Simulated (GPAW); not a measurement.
CrSBr:

```
Br Cr S
1.0
     3.54046    0.00000    0.00000
     0.00000    4.75547    0.00000
     0.00000    0.00000    8.39404
Br Cr S
2 2 2
Direct
  0.50000 0.50000 0.33404
  0.00000 0.00000 0.66596
  0.00000 0.50000 0.12126
  0.50000 0.00000 0.87874
  0.00000 0.00000 0.07050
  0.50000 0.50000 0.92950
```

The cell is a database's computed one.

Base run:

| Item | Value |
| --- | --- |
| Program | GPAW 26.7.0 |
| Functional | PBE |
| Potentials or basis | GPAW PAW data sets (gpaw-data 1.2.1) |
| Cutoff | 600 eV |
| Basis | pw |
| k mesh | 6 × 5 × 3 |
| Occupations | fermi-dirac, width 0.05 eV |
| Spin | collinear spin, ferromagnetic start |
| Starting moments | [0.0, 0.0, 3.0, 3.0, 0.0, 0.0] μB |
| Hubbard terms | Cr d U = 4 eV |

Its results: band gap on the k mesh 0.98 eV, indirect (least direct gap 1.06 eV); pressure 4.3 GPa; net moment 6.00 μB per cell; site moments Br -0.06; Cr +3.08; S -0.17 μB; largest force 0.481 eV/Å.

Problem. The run is repeated on the same cell with these changes: hubbard terms from Cr d U = 4 eV to Cr d U = 2 eV. What comes out?

Solution. Band gap on the k mesh 0.84 eV, indirect (least direct gap 0.95 eV); pressure 2.4 GPa; net moment 6.00 μB per cell; site moments Br -0.03; Cr +2.95; S -0.14 μB; largest force 0.216 eV/Å.

Caveats: an odd mesh through Γ misses points on the zone boundary, where band edges often lie; only a ferromagnetic start was run, and an antiferromagnetic order may lie lower in energy.

Time and hardware: of two timed runs behind this (PBE+U single point; inputs of 6 atoms), the shorter took 3.7 min of wall time and the longer 4.1 min, on one thread of Arm Neoverse V1. The hosts were shared, so the times are rough.
